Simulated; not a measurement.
## A run on AlNi$_{2}$ that went wrong

Intended: AlNi$_{2}$, PBEsol, plane waves and PAW. The input:

```yaml
crystal:
  lattice:
    - [3.9740030242, 0.0, 0.0]
    - [-1.9870015121, 3.4415875737, 0.0]
    - [0.0, 0.0, 4.90425882]
  atoms:
    - { symbol: Al, position: [0.3333333333, 0.6666666667, 0.18987406] }
    - { symbol: Al, position: [0.6666666667, 0.3333333333, 0.81012594] }
    - { symbol: Ni, position: [0.3333333333, 0.6666666667, 0.68511004] }
    - { symbol: Ni, position: [0.6666666667, 0.3333333333, 0.31488996] }
    - { symbol: Ni, position: [0.0, 0.0, 0.5] }
    - { symbol: Ni, position: [0.0, 0.0, 0.0] }
basis:
  ecutwfc: 420
kpoints:
  mp_grid: { grid: [12, 12, 8] }
hamiltonian:
  xc: pbesol
scf:
  occupations: { method: fixed }
output:
  forces: true
  stress: true
  eigenvalues: true
```

Command:

```bash
dft run input.yaml --threads 1 --pin off --max-ram 2560MiB --backend cpu --events-out ev --progress --plain --runs-dir out
```

From the log (HF is the Harris–Foulkes energy, dr2 the density residual in eV):

```text
Pseudopotential: Al, paw, valence charge 3, recommended cutoff 420 eV (normal)
Pseudopotential: Ni, paw, valence charge 18, recommended cutoff 420 eV (normal)
Crystal: 6 atoms, lattice volume = 67.075 Å³
Basis set: ecut = 420 eV, 1337 PW (Γ), exchange–correlation on 54×54×72 points (8 copies of the dense FFT grid, shifted against one another)
Bands: 47, of which v1, the nominal top of the filled ones, is band 39 counted from 1 (38 counted from 0)
Symmetry: 12 space group operations
Space group: P-3m1 (ITA 164), of the structure as read, at distance tolerance 4.1e-5 Å
k-points: 131 of 1152
PAW frozen core: Al, regenerated for the run's functional, and the local potential with it (the file was generated under x = pbe(κ = 0.804, μ = 0.2195), c = pbe(β = 0.0667))
PAW frozen core: Ni, regenerated for the run's functional, and the local potential with it (the file was generated under x = pbe(κ = 0.804, μ = 0.2195), c = pbe(β = 0.0667))
Initial density: superposition of atomic densities, corrected by the library's trained network
SCF iter   1: HF=-24271.362029 eV  Δρ=3.65e-2  dr2=5.97e-1
SCF iter   2: HF=-24271.525290 eV  Δρ=9.13e-2  dr2=4.38e0  recentre
SCF iter   3: HF=-24271.318981 eV  Δρ=3.09e-2  dr2=4.90e-1
SCF iter   4: HF=-24271.292984 eV  Δρ=4.12e-3  dr2=1.07e-2
   ...
SCF iter  12: HF=-24271.290377 eV  Δρ=5.45e-5  dr2=1.52e-6
SCF iter  13: HF=-24271.290377 eV  Δρ=2.70e-5  dr2=3.92e-7
SCF iter  14: F=-24271.290377 eV  HF=-24271.290377 eV  Δρ=8.55e-6  dr2=4.28e-8
SCF 1 converged in 14 iterations: F = -24271.290377 eV  dr2 = 4.28e-8
SCF converged after 14 iterations
Free energy (F): -24271.290377 eV
E sigma→0 (E₀):  -24271.290377 eV
Fermi energy:    19.476050 eV
--- Forces (eV/Å), atoms counted from 1 ---
  atom   1  Al    -0.00000000    -0.00000000    -0.14864234
  atom   2  Al     0.00000000     0.00000000     0.14864234
  atom   3  Ni    -0.00000000     0.00000000    -0.08050227
  atom   4  Ni    -0.00000000    -0.00000000     0.08050227
  atom   5  Ni    -0.00000000    -0.00000000     0.00000000
  atom   6  Ni    -0.00000000     0.00000000     0.00000000
--- Stress (GPa, compression-positive) ---
        2.217320       0.000000      -0.000000
        0.000000       2.217320       0.000000
       -0.000000       0.000000       0.920892
  P = ⅓ Tr σ = 1.7852 GPa (17.852 kbar)
```

Problem. What is the cause?
A. Too few SCF iterations allowed
B. Starting moments without spin polarisation
C. A Hubbard U on a species that isn't in the cell
D. A smearing wider than the gap allows
E. Fixed occupations on a metal

Solution. E. Bands cross the Fermi level, so no fixed count of filled bands holds at every k-point. The cure is a smearing.

Mended input, as a difference:

```diff
 scf:
-  occupations: { method: fixed }
+  occupations: { method: gaussian, width: 0.1 }
```

With the mended input the run converges and gives a pressure of 0.11 GPa, no gap. The faulty run's energy lay 123 meV per atom higher. The faulty run also carried warnings: band overlap at count; metallic iterate.

The mended run took 47 s on 1 thread of Arm Neoverse N1, with other jobs on the host, peak memory 0.52 GiB.